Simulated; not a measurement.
MnPt: the effect of starting spin order

Crystal: MnPt.

```xyz
2
Lattice="2.8300 0.0000 0.0000 0.0000 2.8300 0.0000 0.0000 0.0000 3.6600" Properties=species:S:1:pos:R:3 pbc="T T T"
Pt    1.4150    1.4150    1.8300
Mn    0.0000    0.0000    0.0000
```

Alike in all runs:

```yaml
Program: an electronic-structure code
Task: single point
Functional: PBE
Potentials_or_basis: built-in PAW
Cutoff: "420 eV (not typed: the program's choice for these potentials)"
k_mesh: 9 × 9 × 7
Occupations: fermi-dirac, width 0.05 eV
```

```csv
starting spin order,spin,starting moments,energy over the lowest run (meV/atom),pressure (GPa),final net moment (μB),final largest site moment (μB)
spin off,no spin polarisation,-,?,?,?,?
fm,"collinear spin, ferromagnetic start","[0.0, 4.0] μB",0.0,4.4,4.16,3.72
random,"collinear spin, random start","[0.0, 4.77] μB",0.0,4.4,4.16,3.72
```

Problem. What does the run with starting spin order spin off give?

Solution. Energy over the lowest run 467.1 meV/atom; pressure -20.4 GPa; final net moment 0.00 μB; final largest site moment 0.00 μB.

Timing: 3 timed runs behind this (PBE single point; inputs of 2 atoms) took 1.5 to 4.1 s of wall time each, on 2 threads of Arm Neoverse V2. Launch command: `dft run input.yaml --threads 2 --pin off --max-ram 5632MiB --backend cpu --events-out ev --progress --plain --runs-dir out`. The hosts were shared, and the program was a development build.
